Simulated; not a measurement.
A run of the program:

The input input.yaml:

```yaml
crystal:
  lattice:
    - [2.8411024619, -1.6455321026, 0.0]
    - [2.8411024619, 1.6455321026, 0.0]
    - [-1.8915224924, 0.0, 5.6028914484]
  atoms:
    - { symbol: Ru, position: [0.417378, 0.420285, 0.541313] }
    - { symbol: K, position: [0.916603, 0.933857, 0.064474] }
    - { symbol: "N", position: [0.742326, 0.736378, 0.478139] }
hamiltonian:
  xc: pbe
  pseudopotentials: { kind: paw }
kpoints:
  mp_grid: { grid: [9, 9, 5] }
scf:
  occupations: { method: fermi_dirac, width: 0.05 }
output:
  forces: true
  stress: true
  eigenvalues: true
```

Potentials or basis: built-in PAW.

The run is started by

```console
$ dft run input.yaml --threads 2 --pin off --max-ram 5120MiB --backend cpu --events-out ev --progress --plain --runs-dir out
```

Hardware: 2 threads of Arm Neoverse V1, on a shared host.

Task: Estimate the wall time of this run.

Result: Run time: 8.8 s on 2 threads of Arm Neoverse V1, on a shared host, peak memory 0.47 GiB. Counts: scf iterations 7, plane waves 1051, k points 203, bands 19.
